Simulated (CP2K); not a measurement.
LuSe: single point with PBE

LuSe:

```
Lu Se
1.0
     3.94283    0.00000    0.00000
     1.97141    3.41459    0.00000
     1.97141    1.13820    3.21931
Lu Se
1 1
Direct
  0.01550 0.00010 0.98664
  0.49845 0.50782 0.50102
```

The cell isn't the ideal one: atoms moved at random, drawn with an rms of 0.05 Å.

```yaml
Program: CP2K 2026.2
Task: single point
Functional: PBE
Potentials_or_basis: GTH_POTENTIALS Lu GTH-PBE-q25; POTENTIAL_UZH Se GTH-PBE-q6; DZVP-MOLOPT-SR-GTH, DZVP-MOLOPT-PBE-GTH basis
Density_cutoff: 6123 eV
k_mesh: 8 × 8 × 8
Occupations: fermi-dirac, width 0.05 eV
Spin: no spin polarisation
```

```yaml
Pressure: 4.2 GPa
Band_gap_on_the_k_mesh: none (metal or under the smearing width)
Mulliken_charges: Lu -0.05; Se +0.05 e
Hirshfeld_charges: Lu +0.42; Se -0.42 e
```

Stress tensor (GPa, compression positive):
```
4.25 0.38 0.24
0.38 4.39 0.39
0.24 0.39 3.95
```

Levels at points of the mesh, in eV from the Fermi level:
```csv
k point,band 14,band 15,band 16,band 17,band 18,band 19
"(0.00, 0.00, 0.00)",-3.04,-3.04,-0.23,-0.20,-0.20,0.33
"(0.00, 0.00, 0.50)",-5.22,-5.21,1.69,2.67,2.77,2.78
"(0.00, 0.50, 0.00)",-5.21,-5.21,1.68,2.66,2.77,2.78
"(0.00, 0.50, 0.50)",-4.14,-4.14,-2.40,1.14,1.98,3.79
"(0.50, 0.00, 0.00)",-5.22,-5.22,1.69,2.67,2.77,2.77
"(0.50, 0.00, 0.50)",-4.17,-4.14,-2.36,1.14,1.98,3.80
"(0.50, 0.50, 0.00)",-4.17,-4.14,-2.37,1.14,1.98,3.80
"(0.50, 0.50, 0.50)",-5.21,-5.21,1.68,2.66,2.77,2.78
```

Wall time 99 s on 4 threads of Arm Neoverse V1, on a shared host, peak memory 0.47 GiB.

Caveat: Mulliken charges move with the basis; the magnetic or orbital state may not be the lowest; the basis of atomic orbitals isn't converged, which shifts pressures, moduli and gaps. The run has no spin-orbit coupling, so splittings on Lu are missing.
